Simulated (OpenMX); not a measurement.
Input of an OpenMX 3.8.5 run:

Contents of MnPt3.dat:

```
System.CurrrentDirectory             ./
System.Name                          MnPt3
DATA.PATH                            ./DFT_DATA13
level.of.stdout                      1
level.of.fileout                     0
Species.Number                       2
<Definition.of.Atomic.Species
  Pt  Pt7.0-s3p2d2f1         Pt_PBE13
  Mn  Mn6.0-s3p2d2           Mn_PBE13
Definition.of.Atomic.Species>

Atoms.Number                         4
Atoms.SpeciesAndCoordinates.Unit     FRAC
<Atoms.SpeciesAndCoordinates
    1  Pt    0.5000000000    0.5000000000    0.0000000000   8.000  8.000
    2  Pt    0.5000000000    0.0000000000    0.5000000000   8.000  8.000
    3  Pt    0.0000000000    0.5000000000    0.5000000000   8.000  8.000
    4  Mn    0.0000000000    0.0000000000    0.0000000000   9.500  5.500
Atoms.SpeciesAndCoordinates>

Atoms.UnitVectors.Unit               Ang
<Atoms.UnitVectors
     3.9000000000    0.0000000000    0.0000000000
     0.0000000000    3.9000000000    0.0000000000
     0.0000000000    0.0000000000    3.9000000000
Atoms.UnitVectors>

scf.XcType                           GGA-PBE
scf.SpinPolarization                 on
scf.ElectronicTemperature            580.226
scf.energycutoff                     400.0
scf.maxIter                          160
scf.EigenvalueSolver                 band
scf.Kgrid                            7 7 7
scf.Mixing.Type                      rmm-diisk
scf.Init.Mixing.Weight               0.01
scf.Min.Mixing.Weight                0.001
scf.Max.Mixing.Weight                0.2
scf.Mixing.History                   40
scf.Mixing.StartPulay                15
scf.criterion                        1.0e-8
scf.stress.tensor                    on
MD.Type                              nomd
```

Potentials or basis: OpenMX 2013 PBE set, Pt7.0-s3p2d2f1, Mn6.0-s3p2d2, grid cutoff 400 Ry.

Command:

```console
$ openmx MnPt3.dat -nt 1 > MnPt3.std
```

Task: Estimate the band gap on the k mesh.

Result: None (metal or under the smearing width).

Task: Estimate the Mulliken charges.

Result: Pt -0.13; Mn +0.40 e.

Task: What does it give for the site moments?

Result: Pt +0.08; Mn +3.98 μB.

Task: What does it give for the pressure?

Result: 7.0 GPa.

Caveat: the basis of atomic orbitals isn't converged, which shifts pressures, moduli and gaps. The run has no spin-orbit coupling, so splittings on Pt are missing.

Cost: a run of the PBE single point behind this (4 atoms in its input) took 13 min of wall time on one thread of Arm Neoverse V2. The host was shared with other jobs.
